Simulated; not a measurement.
## ThIr3B2

Method: PBE, scalar-relativistic; no spin polarisation; PAW, 420 eV, 6×6×10 k-mesh, Gaussian smearing of 0.05 eV; PAW files: the program's generated set soft_2.

```
CELL_PARAMETERS angstrom
5.49442 0.00000 0.00000
-2.74721 4.75831 0.00000
0.00000 0.00000 3.23063
ATOMIC_POSITIONS crystal
Th 0.00000 0.00000 0.00000
B 0.33333 0.66667 0.00000
B 0.66667 0.33333 0.00000
Ir 0.50000 0.00000 0.50000
Ir 0.50000 0.50000 0.50000
Ir 0.00000 0.50000 0.50000
```

The chain of runs began from a cell as deposited in COD, expanded in volume.

Cell and atoms are those of this level's equilibrium.

```json
{
 "Space group": "P6/mmm (No. 191)",
 "Volume": "14.08 Å³/atom",
 "Band gap": "zero (metallic)",
 "Density of states at the Fermi level": "0.42 states/(eV·atom)",
 "f electrons (orthogonalised atomic orbitals)": "Th 0.71",
 "Formation energy from the elements (0 K, uncorrected)": "-0.69 eV/atom",
 "Bulk modulus (Birch–Murnaghan)": "253 GPa",
 "Pressure derivative B0′": "4.5"
}
```

Fill in the Bader charges (PBE).

Th 1.76; B -0.02; Ir -0.57 e.

The calculation's cell holds 69 valence electrons, an odd number. Without magnetic order each band takes two, so one stays part-filled and the crystal must be a metal. (Only strong correlation, outside this picture, could make a Mott insulator of it.)

**What was measured.** A cell as deposited of hexagonal ThIr3B2 (space group P6/mmm), temperature not stated, from the Crystallography Open Database (1980, doi:10.1016/0038-1098(80)90221-5), has a, c = 5.449, 3.230 Å and 13.84 Å³/atom.

**Comparison.** The computed cell (5.494, 3.231 Å, 14.08 Å³/atom) differs from the database's by +1.7 % in volume, about +0.6 % in length. The axes miss by +0.8 %, +0.0 %. PBE usually overestimates volumes by a few per cent. Spin–orbit coupling, left out, also moves the volume of such heavy elements' compounds.

For elements this heavy, spin–orbit coupling would shift levels and gaps; it isn't included here. Spin polarisation wasn't tried.

Wall-clock times with 6 atoms in the input, where recorded: PBE fixed-volume relaxation (7 runs), 6.5 to 9.7 s each; PBE single point, 20 s. They ran on 4 threads of Arm Neoverse V2. Launch command: `dft run input.yaml --threads 4 --pin off --max-ram 8192MiB --backend cpu --events-out ev --progress --plain --runs-dir out`. This isn't a like-for-like benchmark. The hosts were shared, so the times are rough. The program was a development build.
